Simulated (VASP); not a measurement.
TiPd:

```
CELL_PARAMETERS angstrom
2.81471 0.00000 0.00000
0.00000 2.81471 0.00000
0.00000 0.00000 3.86576
ATOMIC_POSITIONS crystal
Pd 0.50000 0.50000 0.50000
Ti 0.00000 0.00000 0.00000
```

The cell comes from a database or a generator and needn't be the stable form of this composition.

| Property | Result |
| --- | --- |
| Program | VASP 6.6.1 |
| Task | relaxation of cell and atoms |
| Functional | LDA |
| Potentials or basis | VASP PAW LDA potentials, release 64 (Pd, Ti_sv) |
| Cutoff | 600 eV |
| k mesh | 9 × 9 × 7 |
| Occupations | fermi-dirac, width 0.05 eV |
| Spin | no spin polarisation |

At the start: pressure -8.9 GPa; volume 15.31 Å³/atom.

**Question.** How do energy, volume and symmetry change on relaxing?

**Answer.** Over 5 steps the energy falls by 22.8 meV/atom and the volume is 14.53 Å³/atom (-5.1 %); space group P4/mmm (No. 123, to 0.05 Å).

The path:
```csv
step,energy change (eV),largest force (eV/Å),pressure (GPa),volume (Å³)
1,0.0000,0.0000,-8.88,30.63
2,0.0527,0.0000,16.40,27.02
3,-0.0456,0.0000,-0.19,29.09
4,-0.0456,0.0000,-0.01,29.06
5,-0.0456,0.0000,0.00,29.06
```

Final structure:
```
Pd Ti
1.0
     2.76642    0.00000    0.00000
     0.00000    2.76642    0.00000
     0.00000    0.00000    3.79700
Pd Ti
1 1
Direct
  0.50000 0.50000 0.50000
  0.00000 0.00000 0.00000
```

Run time: the LDA cell relaxation behind this (2 atoms in its input) took 37 s on one MPI rank of Intel Xeon 6975P-C (Granite Rapids). The command was `mpirun -np 1 vasp_std > vasp.out`. The host was shared with other jobs, which can slow a run.
